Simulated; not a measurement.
# YHg: straining the crystal, a shear that moves c along a

An exercise on one series of results from a longer session: the logs are not shown, and one member is left open.

Program: an electronic-structure code. Level of theory: DFT r2SCAN, scalar-relativistic, plane waves, PAW. These are calculated values, not measurements.

2 further runs of the same task are left out: 2 set aside as unsound or not needed.

## The structure to begin with

It takes space group Pm-3m (No. 221, cubic). Conventional cell: a = 3.705 Å, b = 3.705 Å, c = 3.705 Å, α = 90.00°, β = 90.00°, γ = 90.00°. Y (site symmetry m-3m) is surrounded by 8 Hg at 3.21 Å. Hg (site symmetry m-3m) has 8 Y at 3.21 Å in its first shell of neighbours.

Structure file:

```xyz
2
Lattice="3.7046 0.0000 0.0000 0.0000 3.7046 0.0000 0.0000 0.0000 3.7046" Properties=species:S:1:pos:R:3 pbc="T T T"
Y     1.8523    1.8523    1.8523
Hg    0.0000    0.0000    0.0000
```

This cell was relaxed beforehand with the same method: volume 25.42 Å³/atom, gap on the mesh none (metal).

The unstrained cell comes from an earlier run at this level (2 atoms, E(σ→0) -17688.7467 eV, gap none (metal)).

The first run:

input.yaml reads:

```yaml
crystal:
  lattice:
    - [3.7045929274, 0.0, 0.0]
    - [0.0, 3.7045929274, 0.0]
    - [0.0740918585, 0.0, 3.7045929274]
  atoms:
    - { symbol: "Y", position: [0.5, 0.5, 0.5] }
    - { symbol: Hg, position: [0.0, 0.0, 0.0] }
basis:
  ecutwfc: 500
kpoints:
  mp_grid: { grid: [14, 14, 14] }
hamiltonian:
  xc: r2scan
scf:
  occupations: { method: gaussian, width: 0.1 }
output:
  forces: true
  stress: true
  eigenvalues: true
```

Run with:

```
$ dft run input.yaml --threads 1 --pin off --max-ram 2560MiB --backend cpu --events-out ev --progress --plain --runs-dir out
```

Steps of the session up to this table: The cell strained by +2.0 %; Strain +4.0 %; Strain +6.0 %; The cell strained by +8.0 %; At +12.0 %.

One table of the session follows, with a row left open; its other results are not shown here.

It belongs to the step «Energy and stress against strain (a metal throughout)». Lengths are those of the vectors of the cell that was run; stresses in GPa:

| strain (%) | ΔE (meV/atom) | c (Å) |
| --- | --- | --- |
| +0.0 | 0.0 | 3.705 |
| +2.0 | 1.2 | 3.705 |
| +4.0 | ? | ? |
| +6.0 | 11.5 | 3.711 |
| +8.0 | 20.5 | 3.716 |
| +12.0 | 45.5 | 3.731 |

**Question.** Estimate the row for strain (%) = +4.0.

Worked estimate for «ΔE (meV/atom)». A straight line through the neighbours (2.0, 1.2) and (6.0, 11.5) gives 1.2 + (11.5 − 1.2) × (4.0 − 2.0) / (6.0 − 2.0) = 6.4; a parabola fitted to 4 rows on both sides gives 5.0.

**Answer.** ΔE (meV/atom): 5.1; c (Å): 3.708. In «ΔE (meV/atom)» the line misses by +1.3 and the parabola by -0.1.

ΔE is over the unstrained cell. Stress in GPa, positive in compression, on the Cartesian axes of the input. 

Wall times with 2 atoms in the input: r2SCAN single point (6 runs), 15 to 58 s each; r2SCAN cell relaxation, 46 s. They ran on one thread of Arm Neoverse V1 or virtual AMD Turin (Zen 5). This isn't a like-for-like benchmark. The hosts were shared, so the times are rough. The program was a development build.
